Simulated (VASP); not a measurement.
# RuPbO3 (Pm-3m) in VASP: further runs

One crystal, RuPbO3, is run at these levels: RPBE, revPBE; tasks: band structure.

All numbers are computed with VASP 6.6.1; they aren't measurements. Logs are shortened: lines on timing, memory, paths and dates and some standing lists are left out, and cuts for length are marked.

**1. The crystal as given**

It takes space group Pm-3m (No. 221, cubic). Conventional cell: a = 4.000 Å, b = 4.000 Å, c = 4.000 Å, α = 90.00°, β = 90.00°, γ = 90.00°. Pb (site symmetry m-3m) has 12 O at 2.83 Å as nearest neighbours. Ru (site symmetry m-3m) has 6 O at 2.00 Å as nearest neighbours. O (site symmetry 4/mmm) has 2 Ru at 2.00 Å as nearest neighbours.

The cell comes from a database or a generator and needn't be the stable form of this composition.

**2. Band structure, RPBE**

Input file POSCAR:

```
RuPbO3
1.0
    4.0001430000      0.0000000000      0.0000000000
    0.0000000000      4.0001430000      0.0000000000
    0.0000000000      0.0000000000      4.0001430000
Pb Ru O
1 1 3
Direct
    0.5000000000      0.5000000000      0.5000000000
    0.0000000000      0.0000000000      0.0000000000
    0.5000000000      0.0000000000      0.0000000000
    0.0000000000      0.5000000000      0.0000000000
    0.0000000000      0.0000000000      0.5000000000
```

Input file INCAR.step1:

```
SYSTEM = RuPbO3
ALGO = Normal
EDIFF = 1E-6
ENCUT = 520
GGA = RP
ISIF = 2
ISMEAR = -1
LASPH = .True.
LCHARG = .True.
LMAXMIX = 4
LREAL = .False.
LWAVE = .False.
NBANDS = 31
NELM = 80
PREC = Accurate
SIGMA = 0.05
```

Input file KPOINTS.step1:

```
k-points
0
Gamma
  5 5 5
  0 0 0
```

Input file INCAR.step2:

```
SYSTEM = RuPbO3
ALGO = Normal
EDIFF = 1E-6
ENCUT = 520
GGA = RP
ICHARG = 11
ISIF = 2
ISMEAR = 0
LASPH = .True.
LCHARG = .False.
LMAXMIX = 4
LREAL = .False.
LWAVE = .False.
NBANDS = 31
NELM = 80
PREC = Accurate
SIGMA = 0.05
```

Input file KPOINTS.step2:

```
path GXMGRX,MR
15
line-mode
reciprocal
 0.0000000000  0.0000000000  0.0000000000  G
 0.0000000000  0.5000000000  0.0000000000  X

 0.0000000000  0.5000000000  0.0000000000  X
 0.5000000000  0.5000000000  0.0000000000  M

 0.5000000000  0.5000000000  0.0000000000  M
 0.0000000000  0.0000000000  0.0000000000  G

 0.0000000000  0.0000000000  0.0000000000  G
 0.5000000000  0.5000000000  0.5000000000  R

 0.5000000000  0.5000000000  0.5000000000  R
 0.0000000000  0.5000000000  0.0000000000  X

 0.5000000000  0.5000000000  0.0000000000  M
 0.5000000000  0.5000000000  0.5000000000  R
```

Potentials or basis: VASP PAW PBE potentials, release 64 (Pb_d, Ru_pv, O).

The run is started by

```bash
$ cat potpaw_PBE.64/Pb_d/POTCAR potpaw_PBE.64/Ru_pv/POTCAR potpaw_PBE.64/O/POTCAR > POTCAR
$ cp INCAR.step1 INCAR
$ cp KPOINTS.step1 KPOINTS
$ mpirun -np 1 vasp_std > vasp.out
$ cp INCAR.step2 INCAR
$ cp KPOINTS.step2 KPOINTS
$ mpirun -np 1 vasp_std > vasp.out
```

OUTCAR:

```text
SYSTEM = RuPbO3
   EDIFF = 1E-6
   ENCUT = 520
   GGA = RP
   ICHARG = 11
   ISIF = 2
   ISMEAR = 0
   LASPH = .True.
   LREAL = .False.
   NELM = 80
   PREC = Accurate

 ion  position               nearest neighbor table
   1  0.500  0.500  0.500-   3 2.83   4 2.83   5 2.83   3 2.83   4 2.83   3 2.83   5 2.83   3 2.83
                             4 2.83   5 2.83   4 2.83   5 2.83   2 3.46   2 3.46   2 3.46   2 3.46
   2  0.000  0.000  0.000-   3 2.00   4 2.00   5 2.00   5 2.00   4 2.00   3 2.00   1 3.46   1 3.46
                             1 3.46   1 3.46   1 3.46   1 3.46   1 3.46   1 3.46
   3  0.500  0.000  0.000-   2 2.00   2 2.00   1 2.83   1 2.83   1 2.83   1 2.83
   4  0.000  0.500  0.000-   2 2.00   2 2.00   1 2.83   1 2.83   1 2.83   1 2.83
   5  0.000  0.000  0.500-   2 2.00   2 2.00   1 2.83   1 2.83   1 2.83   1 2.83

  LATTYP: Found a simple cubic cell.
 ALAT       =     4.0001430000

  Lattice vectors:

 A1 = (   4.0001430000,   0.0000000000,   0.0000000000)
 A2 = (   0.0000000000,   4.0001430000,   0.0000000000)
 A3 = (   0.0000000000,   0.0000000000,   4.0001430000)

Analysis of symmetry for initial positions (statically):
=====================================================================
 Subroutine PRICEL returns:
 Original cell was already a primitive cell.

 Routine SETGRP: Setting up the symmetry group for a
 simple cubic supercell.

 Subroutine GETGRP returns: Found 48 space group operations
 (whereof 48 operations were pure point group operations)
 out of a pool of 48 trial point group operations.

The static configuration has the point symmetry O_h .

Analysis of symmetry for dynamics (positions and initial velocities):
=====================================================================
 Subroutine PRICEL returns:
 Original cell was already a primitive cell.

 Routine SETGRP: Setting up the symmetry group for a
 simple cubic supercell.

 Subroutine GETGRP returns: Found 48 space group operations
 (whereof 48 operations were pure point group operations)
 out of a pool of 48 trial point group operations.

The dynamic configuration has the point symmetry O_h .

 Subroutine INISYM returns: Found 48 space group operations
 (whereof 48 operations are pure point group operations),
 and found     1 'primitive' translations

----------------------------------------------------------------------------------------

                                     Primitive cell

  volume of cell :      64.0069

  direct lattice vectors                    reciprocal lattice vectors
     4.000143000  0.000000000  0.000000000     0.249991063  0.000000000  0.000000000
     0.000000000  4.000143000  0.000000000     0.000000000  0.249991063  0.000000000
     0.000000000  0.000000000  4.000143000     0.000000000  0.000000000  0.249991063

  length of vectors
     4.000143000  4.000143000  4.000143000     0.249991063  0.249991063  0.249991063

  position of ions in fractional coordinates (direct lattice)
     0.500000000  0.500000000  0.500000000
     0.000000000  0.000000000  0.000000000
     0.500000000  0.000000000  0.000000000
     0.000000000  0.500000000  0.000000000
     0.000000000  0.000000000  0.500000000

  ion indices of the primitive-cell ions
   primitive index   ion index
                 1           1
                 2           2
                 3           3
                 4           4
                 5           5

----------------------------------------------------------------------------------------

 KPOINTS: path GXMGRX,MR

Interpolating k-points between supplied coordinates.

 Line segments in fractional coordinates (reciprocal lattice):
    0.000000  0.000000  0.000000  ...  0.000000  0.500000  0.000000
    0.000000  0.500000  0.000000  ...  0.500000  0.500000  0.000000
    0.500000  0.500000  0.000000  ...  0.000000  0.000000  0.000000
    0.000000  0.000000  0.000000  ...  0.500000  0.500000  0.500000
    0.500000  0.500000  0.500000  ...  0.000000  0.500000  0.000000
    0.500000  0.500000  0.000000  ...  0.500000  0.500000  0.500000

 Generated    15 points on each line segment, for a total of     90 k-points:

 Following reciprocal coordinates:
            Coordinates               Weight
  0.000000  0.000000  0.000000      0.011111
  0.000000  0.035714  0.000000      0.011111
  0.000000  0.071429  0.000000      0.011111
  0.000000  0.107143  0.000000      0.011111
  0.000000  0.142857  0.000000      0.011111
  0.000000  0.178571  0.000000      0.011111
[... 16 lines left out ...]
  0.250000  0.500000  0.000000      0.011111
  0.285714  0.500000  0.000000      0.011111
 [... further k-points ...]
   k-points           NKPTS =     90   k-points in BZ     NKDIM =     90   number of bands    NBANDS=     31
   number of dos      NEDOS =    301   number of ions     NIONS =      5
   total plane-waves  NPLWV =  27000
   dimension x,y,z NGX =    30 NGY =   30 NGZ =   30
   dimension x,y,z NGXF=    60 NGYF=   60 NGZF=   60
   ions per type =               1   1   3
   NGX,Y,Z   is equivalent  to a cutoff of  12.47, 12.47, 12.47 a.u.
   NGXF,Y,Z  is equivalent  to a cutoff of  24.94, 24.94, 24.94 a.u.
 SYSTEM =  RuPbO3
   PREC   = accura    normal or accurate (medium, high low for compatibility)
   ISTART =      0    job   : 0-new  1-cont  2-samecut
   ICHARG =     11    charge: 1-file 2-atom 10-const
   ISPIN  =      1    spin polarized calculation?
   LNONCOLLINEAR =      F non collinear calculations
   LSORBIT =      F    spin-orbit coupling
   LASPH  =      T    aspherical Exc in radial PAW
   ENCUT  =  520.0 eV  38.22 Ry    6.18 a.u.   7.44  7.44  7.44*2*pi/ulx,y,z
   NELM   =     80;   NELMIN=  2; NELMDL=  0     # of ELM steps
   EDIFF  = 0.1E-05   stopping-criterion for ELM
   LREAL  =      F    real-space projection
   EDIFFG = 0.1E-04   stopping-criterion for IOM
   NSW    =      0    number of steps for IOM
   IBRION =     -1    ionic relax: 0-MD 1-quasi-New 2-CG
   NFREE  =      0    steps in history (QN), initial steepest desc. (CG)
   ISIF   =      2    stress and relaxation
   ISYM   =      2    0-nonsym 1-usesym 2-fastsym
   POTIM  = 0.5000    time-step for ionic-motion
   TEBEG  =    0.0;   TEEND  =   0.0 temperature during run
   PSTRESS=    0.0 pullay stress
   NELECT =      46.0000    total number of electrons
   NUPDOWN=      -1.0000    fix difference up-down
   EMIN   =  10.00;   EMAX   =-10.00  energy-range for DOS
   EFERMI =   0.00;   METHOD = LEGACY
   ISMEAR =     0;   SIGMA  =   0.05  broadening in eV -4-tet -1-fermi 0-gaus
   EFERMI_NEDOS =   21; number of points for ismear=-14 and -15
   IALGO  =     38    algorithm
   IMIX   =      4    mixing-type and parameters
     AMIX     =   0.40;   BMIX     =  1.00
     AMIX_MAG =   1.60;   BMIX_MAG =  1.00
  volume/ion in A,a.u.               =      12.80        86.39
  Fermi-wavevector in a.u.,A,eV,Ry     =   1.466398  2.771091 29.256931  2.150324
  Thomas-Fermi vector in A             =   2.582140
   LORBIT       =      0    0 simple, 1 ext, 2 COOP (PROOUT), +10 PAW based schemes
   GGA     = RP    functional components
   LHFCALC =     F    Hartree Fock is set to
   AEXX    =    0.0000 exact exchange contribution
   IVDW    =     0    specifies the selected vdW correction
   LEPSILON=     F    determine dielectric tensor
   LRPA    =     F    only Hartree local field effects (RPA)
 non-spin polarized calculation
 Gauss-broadening in eV      SIGMA  =   0.05
  energy-cutoff  :      520.00
  volume of cell :       64.01
 maximum number of plane-waves:      1753
 NGX is ok and might be reduce to    30

 number of electron      45.9999993 magnetization

 Free energy of the ion-electron system (eV)
  ---------------------------------------------------
  ext. energy  EPLUGINS =         0.00000000
  ---------------------------------------------------
  free energy    TOTEN  =       -30.03307795 eV

  energy without entropy =      -30.01345260  energy(sigma->0) =      -30.02326527

 E-fermi :   7.8557     XC(G=0): -11.4684

 val. band max:        7.8552059958   @ k =   0.1071   0.5000   0.1071
 cond. band min:       7.8561030067   @ k =   0.5000   0.5000   0.1071
 fundamental gap:      0.0008970109
 Fermi energy:         7.8556658041

 k-point     1 :       0.0000    0.0000    0.0000
  band No.  band energies     occupation
      1     -36.2286      2.00000
      2     -36.2286      2.00000
      3     -36.2286      2.00000
      4     -11.8111      2.00000
      5     -10.8687      2.00000
      6     -10.8687      2.00000
[... 23 lines left out ...]
     30      16.4182      0.00000
     31      16.4182      0.00000

 k-point     2 :       0.0000    0.0357    0.0000
  band No.  band energies     occupation
      1     -36.2288      2.00000
      2     -36.2286      2.00000
      3     -36.2286      2.00000
      4     -11.8056      2.00000
      5     -10.8671      2.00000
      6     -10.8660      2.00000
[... 23 lines left out ...]
     30      16.4365      0.00000
     31      16.4944      0.00000

 k-point     3 :       0.0000    0.0714    0.0000
  band No.  band energies     occupation
      1     -36.2294      2.00000
      2     -36.2285      2.00000
      3     -36.2285      2.00000
      4     -11.7897      2.00000
      5     -10.8626      2.00000
      6     -10.8582      2.00000
[... 23 lines left out ...]
     30      16.4906      0.00000
     31      16.6628      0.00000

 k-point     4 :       0.0000    0.1071    0.0000
  band No.  band energies     occupation
      1     -36.2304      2.00000
      2     -36.2285      2.00000
      3     -36.2285      2.00000
      4     -11.7639      2.00000
      5     -10.8552      2.00000
      6     -10.8454      2.00000
[... 23 lines left out ...]
     30      16.5792      0.00000
     31      16.8307      0.00000

 k-point     5 :       0.0000    0.1429    0.0000
  band No.  band energies     occupation
      1     -36.2317      2.00000
      2     -36.2284      2.00000
      3     -36.2284      2.00000
      4     -11.7293      2.00000
      5     -10.8453      2.00000
      6     -10.8281      2.00000
[... 23 lines left out ...]
     30      16.6999      0.00000
     31      16.9919      0.00000
[... 542 lines left out ...]
     30      17.1537      0.00000
     31      18.6848      0.00000

 k-point    22 :       0.2143    0.5000    0.0000
  band No.  band energies     occupation
      1     -36.2451      2.00000
      2     -36.2343      2.00000
      3     -36.2275      2.00000
      4     -11.2598      2.00000
      5     -10.6828      2.00000
      6     -10.5508      2.00000
[... 23 lines left out ...]
     30      17.1536      0.00000
     31      18.8291      0.00000

 k-point    23 :       0.2500    0.5000    0.0000
  band No.  band energies     occupation
      1     -36.2450      2.00000
      2     -36.2362      2.00000
      3     -36.2274      2.00000
      4     -11.2381      2.00000
      5     -10.6530      2.00000
      6     -10.5311      2.00000
[... 23 lines left out ...]
     30      17.1536      0.00000
     31      18.9808      0.00000

 k-point    24 :       0.2857    0.5000    0.0000
  band No.  band energies     occupation
      1     -36.2449      2.00000
      2     -36.2380      2.00000
      3     -36.2273      2.00000
      4     -11.2214      2.00000
      5     -10.6158      2.00000
      6     -10.5108      2.00000
[... 23 lines left out ...]
     30      17.1537      0.00000
     31      19.1446      0.00000

 [... further k-points ...]

------------------------ aborting loop because EDIFF is reached ----------------------------------------

  FORCE on cell =-STRESS in cart. coord.  units (eV):
  Direction    XX          YY          ZZ          XY          YZ          ZX
  --------------------------------------------------------------------------------------
  -------------------------------------------------------------------------------------
  Total        0.2056050      0.2056050      0.2056050     -0.0000000      0.0000000     -0.0000000
  in kB        5.1465686      5.1465686      5.1465686     -0.0000000      0.0000000     -0.0000000
  external PRESSURE =       5.1465686 kB  Pullay stress =       0.0000000 kB

 VOLUME and BASIS-vectors are now :
 -----------------------------------------------------------------------------
  energy-cutoff  :      520.00
  volume of cell :       64.01
      direct lattice vectors                 reciprocal lattice vectors
     4.000143000  0.000000000  0.000000000     0.249991063  0.000000000  0.000000000
     0.000000000  4.000143000  0.000000000     0.000000000  0.249991063  0.000000000
     0.000000000  0.000000000  4.000143000     0.000000000  0.000000000  0.249991063

 POSITION                                       TOTAL-FORCE (eV/Angst)
 -----------------------------------------------------------------------------------
      2.00007      2.00007      2.00007         0.000000      0.000000      0.000000
      0.00000      0.00000      0.00000         0.000000      0.000000      0.000000
      2.00007      0.00000      0.00000         0.000000      0.000000      0.000000
      0.00000      2.00007      0.00000         0.000000      0.000000      0.000000
      0.00000      0.00000      2.00007         0.000000      0.000000      0.000000
 -----------------------------------------------------------------------------------
    total drift:                                0.000000     -0.000000      0.000000

  FREE ENERGIE OF THE ION-ELECTRON SYSTEM (eV)
  ---------------------------------------------------
  free  energy   TOTEN  =       -30.0330779461 eV

  energy  without entropy=      -30.0134526001  energy(sigma->0) =      -30.02326527
```

Wall time 2.3 min (1 thread of Intel Xeon Platinum 8375C at 2.90GHz (Ice Lake), shared host); peak memory 0.28 GiB.

Results:

```
Band gap along the path : none (metal or under the smearing width)
```

Levels at the corners of the path, in eV from the Fermi level:
```csv
point,band 18,band 19,band 20,band 21,band 22,band 23,band 24,band 25,band 26,band 27
Γ,-2.95,-2.77,-2.77,-2.77,-2.35,-2.35,-2.35,0.04,0.04,5.86
X,-3.17,-2.65,-2.65,-2.35,-1.64,0.05,0.06,0.06,1.29,3.22
X,-3.17,-2.65,-2.65,-2.35,-1.64,0.05,0.06,0.06,1.29,3.22
M,-4.38,-3.99,-3.78,-1.86,0.13,0.13,0.90,1.40,3.51,3.51
M,-4.38,-3.99,-3.78,-1.86,0.13,0.13,0.90,1.40,3.51,3.51
Γ,-2.95,-2.77,-2.77,-2.77,-2.35,-2.35,-2.35,0.04,0.04,5.86
Γ,-2.95,-2.77,-2.77,-2.77,-2.35,-2.35,-2.35,0.04,0.04,5.86
R,-7.05,-1.90,-1.90,-1.90,0.27,0.27,0.27,5.07,5.07,5.07
R,-7.05,-1.90,-1.90,-1.90,0.27,0.27,0.27,5.07,5.07,5.07
X,-3.17,-2.65,-2.65,-2.35,-1.64,0.05,0.06,0.06,1.29,3.22
M,-4.38,-3.99,-3.78,-1.86,0.13,0.13,0.90,1.40,3.51,3.51
R,-7.05,-1.90,-1.90,-1.90,0.27,0.27,0.27,5.07,5.07,5.07
```

Caveat: the log is that of the step along the path at fixed density, whose energy, stress, charges and moments have no meaning; the PAW data sets were made with another functional, which shifts forces and pressure a little; spin-orbit coupling is left out, which moves the levels of the heavy elements.

[end of part 1 of 2]
